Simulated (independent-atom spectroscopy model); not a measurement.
# Photoelectron survey of KNa₂BN₂

Material: KNa₂BN₂, density 2.182 g/cm³ (from a DFT-relaxed cell). Simulated survey. Each area is atoms × Dirac-Hartree-Slater cross section × dipole angular factor (unpolarised light) × TPP-2M mean free path, with flat transmission and tabulated elemental binding energies, so there are no chemical shifts. The TPP-2M gap parameter is set to 0, which shortens the paths if the solid is an insulator. Listed are full shells bound by more than 14 eV, with kinetic energy above 150 eV and area above 1 % of the strongest (a doublet is listed only if both partners pass the cuts on binding and kinetic energy, and then whole if its stronger partner passes 1 %); Auger lines and the 2s levels of N, O and F are left out, and shallow levels are bands in real solids.

Conditions: photon energy 1486.7 eV, 90° between source and analyser.

```tsv
binding energy (eV)	assignment	relative intensity
18.3	K 3p	4.8
30.5	Na 2p	4.6
34.8	K 3s	4.3
63.5	Na 2s	12.4
188.0	B 1s	6.6
294.6	K 2p3/2	29.5
297.3	K 2p1/2	15.1
378.6	K 2s	27.9
401.6	N 1s	42.6
1070.8	Na 1s	100.0
```

Task: How do the shares of the listed intensity compare with the atomic fractions?

Result: Na: 47.2 % of the intensity, 33.3 % of the atoms; K: 32.9 % of the intensity, 16.7 % of the atoms; N: 17.2 % of the intensity, 33.3 % of the atoms; B: 2.7 % of the intensity, 16.7 % of the atoms. Subshell cross sections and mean free paths differ from peak to peak.
